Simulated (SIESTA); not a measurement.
## InRh under changes of volume

One of the cells (16.649 Å³/atom); the others are scaled copies at fixed shape and fractional positions:

```
CELL_PARAMETERS angstrom
3.21717 0.00000 0.00000
0.00000 3.21717 0.00000
0.00000 0.00000 3.21717
ATOMIC_POSITIONS crystal
In 0.50000 0.50000 0.50000
Rh 0.00000 0.00000 0.00000
```

```yaml
Program: SIESTA 5.4.2
Functional: PBE
Potentials_or_basis: PseudoDojo 0.4 standard (PBE files)
Basis: DZP (energy shift 0.003 Ry; two zetas on semicore shells)
Grid_cutoff: 800 Ry
Energy_shift: 0.003 Ry
k_mesh: 8 × 8 × 8
Occupations: fermi-dirac, width 0.05 eV
Spin: no spin polarisation
```

```csv
volume (Å³/atom),energy over the lowest point (meV/atom),pressure (GPa)
15.343,104.24,21.6
15.670,65.70,16.4
15.996,36.89,12.0
16.649,?,?
16.976,0.00,0.8
17.302,1.41,-2.0
```

Problem. What does the run at 16.649 Å³/atom give?

Solution. Energy over the lowest point 4.92 meV/atom; pressure 4.1 GPa.

Worked out: A Birch-Murnaghan fit of order 3 (a polynomial in V^(-2/3)) to the other rows has its minimum at 17.06 Å³/atom with B0 = V·E''(V) = 159 GPa and B' = 4.5. It gives 4.93 meV/atom at 16.649 Å³/atom, against the run's 4.92, and -dE/dV = 4.1 GPa, against 4.1.

Energies are extrapolated to zero smearing.

Caveats: the basis of atomic orbitals isn't converged, which shifts pressures, moduli and gaps.

Run times: 6 timed runs behind this (PBE single point; inputs of 2 atoms) took 2.4 to 2.8 min of wall time each (median 2.6 min), on one thread of Arm Neoverse V1. Launch command of the longest: `siesta < InRh.fdf > InRh.out 2>&1`. The hosts were shared with other jobs.
